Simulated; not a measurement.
# NiSe: the cost of one run

Method: DFT LDA+U (U = 4 eV, J = 0.5 eV on Ni d), plane waves, PAW.

4 further runs of the same task are left out: 4 that didn't finish. Runs told in other sessions of the task aren't counted.

### 1 The system as given

The structure is hexagonal, space group P6_3/mmc (No. 194). The conventional cell has a = 3.661 Å, b = 3.661 Å, c = 5.356 Å, α = 90.00°, β = 90.00°, γ = 120.00°. Ni (site symmetry -3m) is surrounded by 6 Se at 2.50 Å and 2 Ni at 2.68 Å. Se (site symmetry -6m2) has 6 Ni at 2.50 Å in its first shell of neighbours.

Coordinates:

```cif
data_structure
_symmetry_space_group_name_H-M 'P 1'
_symmetry_Int_Tables_number 1
_cell_length_a 3.6613
_cell_length_b 6.4880
_cell_length_c 10.7124
_cell_angle_alpha 34.355
_cell_angle_beta 90.000
_cell_angle_gamma 106.389
_cell_volume 124.36
loop_
_atom_site_label
_atom_site_type_symbol
_atom_site_fract_x
_atom_site_fract_y
_atom_site_fract_z
_atom_site_occupancy
Ni1 Ni 0.00000 0.00000 0.00000 1
Ni2 Ni 0.00000 0.00000 0.25000 1
Se1 Se 0.33333 0.66667 0.79167 1
Se2 Se 0.66667 0.33333 0.20833 1
Ni3 Ni 0.00000 0.00000 0.50000 1
Ni4 Ni 0.00000 0.00000 0.75000 1
Se3 Se 0.33333 0.66667 0.29167 1
Se4 Se 0.66667 0.33333 0.70833 1
```

Magnetic order typed: antiferromagnetic, doubled cell 0 1/2 1/2.

An earlier series on this cell reached its lowest free state from «random orbitals: single harmonics, first filling», perhaps among other starts.

### 2 From atoms, default search

The input, input.yaml:

```yaml
crystal:
  lattice:
    - [3.66130116, 0.0, 0.0]
    - [-1.83065058, 3.17077982, 5.35620095]
    - [0.0, 0.0, 10.7124019]
  atoms:
    - { symbol: Ni, position: [0.0, 0.0, 0.0], spin: 2.0 }
    - { symbol: Ni, position: [0.0, 0.0, 0.25], spin: 2.0 }
    - { symbol: Se, position: [0.3333333333, 0.6666666667, 0.7916666667] }
    - { symbol: Se, position: [0.6666666667, 0.3333333333, 0.2083333334] }
    - { symbol: Ni, position: [0.0, 0.0, 0.5], spin: -2.0 }
    - { symbol: Ni, position: [0.0, 0.0, 0.75], spin: -2.0 }
    - { symbol: Se, position: [0.3333333333, 0.6666666667, 0.2916666666] }
    - { symbol: Se, position: [0.6666666667, 0.3333333333, 0.7083333334] }
basis:
  ecutwfc: 420
  ecutrho_ratio: 4
kpoints:
  mp_grid: { grid: [6, 6, 6] }
hamiltonian:
  xc: lda
  hubbard:
    sites:
      - { site: 0, l: d, u: 4.0, j: 0.5 }
      - { site: 1, l: d, u: 4.0, j: 0.5 }
      - { site: 4, l: d, u: 4.0, j: 0.5 }
      - { site: 5, l: d, u: 4.0, j: 0.5 }
scf:
  occupations: { method: gaussian, width: 0.05 }
output:
  forces: true
  stress: true
  eigenvalues: true
  populations: true
  hubbard:
    sites:
      - { site: 0, l: d }
      - { site: 1, l: d }
      - { site: 4, l: d }
      - { site: 5, l: d }
  write_density: true
  write_potential: true
  elf: true
  volumetric_format: npy
magnetization:
  spin_polarized: true
```

Command:

```bash
dft run input.yaml --threads 4 --pin off --max-ram 6144MiB --backend cpu --events-out ev --progress --plain --runs-dir out
```

**Question.** How long does this run take on 4 threads of Arm Neoverse V2, shared host, and how much memory does it need?

About 3.4 min, with a peak of 4.6 GiB.
